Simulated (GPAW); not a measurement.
MnAu:

```
Au Mn
1.0
     6.37745    0.00000    0.00000
     0.00000    3.18872    0.00000
     0.00000    0.00000    3.30986
Au Mn
2 2
Direct
  0.00000 0.00000 0.00000
  0.50000 0.00000 0.00000
  0.25000 0.50000 0.50000
  0.75000 0.50000 0.50000
```

The cell comes from a database or a generator and needn't be the stable form of this composition.

Alike in all runs: program GPAW 26.7.0; functional PBEsol; potentials or basis PAW data sets generated in the run's folder for this functional; cutoff 600 eV; basis pw; k mesh 3 × 6 × 6; occupations fermi-dirac, width 0.05 eV.

The same cell was started in several ways:

```csv
start,free energy over the lowest (meV/atom),net moment (μB),site or absolute moments (μB),gap
"collinear spin, antiferromagnetic start of up to 4 μB",0.0,0.00,"Au +0.00; Mn +3.82, -3.82",none (metal or under the smearing width)
no spin polarisation,833.7,-,-,none (metal or under the smearing width)
"collinear spin, ferromagnetic start of up to 4 μB",58.8,8.23,Au +0.08; Mn +3.80,none (metal or under the smearing width)
"collinear spin, ferromagnetic start of up to 5.5 μB",58.8,8.23,Au +0.08; Mn +3.80,none (metal or under the smearing width)
"collinear spin, antiferromagnetic start of up to 5.5 μB",0.0,0.00,"Au -0.00; Mn +3.82, -3.82",none (metal or under the smearing width)
```

The spin-polarised runs without a constraint all converged, yet they end up to 59 meV/atom apart: a converged run can sit in a state that isn't the lowest. Allowing spin polarisation gains 834 meV/atom. A still lower state may exist.

Cost: 5 timed runs behind this (PBEsol single point; inputs of 4 atoms) took 44 to 85 s of wall time each (median 77 s), on one thread of Intel Xeon 6975P-C (Granite Rapids). The hosts were shared, so the times are rough.
